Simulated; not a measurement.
The following input was run with an electronic-structure code.

```yaml
crystal:
  lattice:
    - [3.0462474852, 0.0, 0.0]
    - [0.0, 3.0462474852, 0.0]
    - [0.0, 0.0, 3.0462474852]
  atoms:
    - { symbol: Al, position: [0.0, 0.0, 0.0] }
    - { symbol: Rh, position: [0.5, 0.5, 0.5] }
basis:
  ecutwfc: 420
kpoints:
  mp_grid: { grid: [14, 14, 14] }
hamiltonian:
  xc: lda
scf:
  occupations: { method: gaussian, width: 0.1 }
output:
  forces: true
  stress: true
  eigenvalues: true
  populations: true
```

It can be run as
```bash
dft run input.yaml --threads 1 --pin off --backend cpu --events-out ev --progress --plain --runs-dir out  # memory cap (--max-ram) not shown
```

All numbers below come from DFT LDA, scalar-relativistic, plane waves, PAW.

Abridged output (iterations and final results):

```
SCF iter   1: F=—  HF=-6793.597388 eV  |F-HF|=—  |Δ(HF+E_count)|=         —  Δρ=8.16e-3  dr2=1.62e-2  ethr=1.77e-3  ⟨swp⟩=4.8  Hψ=8262  notcnv=0
SCF iter   2: F=—  HF=-6793.595666 eV  |F-HF|=—  |Δ(HF+E_count)|=   1.72e-3  Δρ=4.49e-3  dr2=5.24e-3  ethr=8.12e-5  ⟨swp⟩=1.0  Hψ=2640  notcnv=0
SCF iter   3: F=—  HF=-6793.594582 eV  |F-HF|=—  |Δ(HF+E_count)|=   1.08e-3  Δρ=3.70e-4  dr2=3.19e-5  ethr=2.62e-5  ⟨swp⟩=2.0  Hψ=2110  notcnv=0
SCF iter   4: F=—  HF=-6793.594579 eV  |F-HF|=—  |Δ(HF+E_count)|=   2.75e-6  Δρ=9.47e-5  dr2=1.20e-6  ethr=1.60e-7  ⟨swp⟩=2.2  Hψ=2372  notcnv=0
SCF iter   5: F=-6793.594579 eV  HF=-6793.594579 eV  |F-HF|=2.90e-9  |Δ(HF+E_count)|=   4.44e-8  Δρ=1.03e-5  dr2=1.52e-8  ethr=6.02e-9  ⟨swp⟩=2.3  Hψ=2852  notcnv=0
SCF iter   6: F=-6793.594579 eV  HF=-6793.594579 eV  |F-HF|=1.19e-10  |Δ(HF+E_count)|=   1.84e-9  Δρ=1.46e-6  dr2=2.98e-10  ethr=7.60e-11  ⟨swp⟩=2.0  Hψ=5392  notcnv=0
SCF 1 converged in 6 iterations: F = -6793.594579 eV  dr2 = 2.98e-10
SCF converged after 6 iterations
Free energy (F): -6793.594579 eV
Harris-Foulkes:  -6793.594579 eV  (|F-HF|=1.19e-10)
Internal energy: -6793.592461 eV  (E = F + TS)
E sigma→0 (E₀):  -6793.593520 eV
Entropy (-TS):   -0.002118 eV (-1.059 meV/atom)
Fermi energy:    15.410357 eV
--- Per-component energies (eV) ---
  E_band       = -172.725716
  E_kinetic    = 599.842904
  E_local      = -2253.922867  (includes V_loc(G=0)·N_el)
  E_nonlocal   = 371.188181
  E_hartree    = 849.307995
  E_xc         = -261.047176
  E_vxc        = -308.935886  (∫ρ·V_xc dr)
  E_paw        = -3907.933160  (= ΣΔE_a)
  E_vpaw       = -279.514087  (= ΣTr[D̂ρ^β])
  E_aug_tail   = 0.000770  (compensation charges beyond the density's cutoff)
  E_ewald      = -2191.707307
  E_core_change = 0.678199  (= ΣΔE_core)
  E_smearing   = -0.002118  (= −TS)
--- Forces (eV/Å), atoms counted from 1 ---
  atom   1  Al     0.00000000     0.00000000     0.00000000
  atom   2  Rh     0.00000000     0.00000000     0.00000000
--- Stress (GPa, compression-positive) ---
      -17.674090       0.000000       0.000000
        0.000000     -17.674090       0.000000
        0.000000       0.000000     -17.674090
  P = ⅓ Tr σ = -17.6741 GPa (-176.741 kbar)
--- Band table (eV; the first three rows and the last of 120) ---
  k-point 0: bands = ["-63.0930", "-31.0272", "-31.0272", "-31.0272", "5.0893", "10.9024", "10.9024", "13.8471", "13.8471", "13.8471", "20.1970", "20.1970", "20.1970", "24.7323"]
  k-point 1: bands = ["-63.0927", "-31.0329", "-31.0267", "-31.0267", "5.1807", "10.9299", "10.9313", "13.7583", "13.7583", "13.8561", "19.6559", "20.3624", "20.3624", "24.5913"]
  k-point 2: bands = ["-63.0917", "-31.0488", "-31.0254", "-31.0254", "5.4517", "10.9949", "11.0084", "13.5264", "13.5264", "13.8816", "18.5307", "20.8248", "20.8248", "24.2088"]
  k-point 119: bands = ["-63.0711", "-31.1171", "-31.1171", "-31.1171", "10.0160", "10.0160", "10.0160", "14.9472", "14.9472", "16.7303", "18.2446", "18.2446", "18.2446", "21.7037"]
--- Löwdin populations: 2 sites ---
  site symbol q [e]
     0     Al      2.9671
     1     Rh     16.9162
  spilling = 0.005839 (of n_electrons = 20.000000)
```

The calculation finished and met its thresholds.

Cost: the LDA single point behind this (2 atoms in its input) took 1.9 s of wall time on one thread (processor not recorded). The program was a development build.
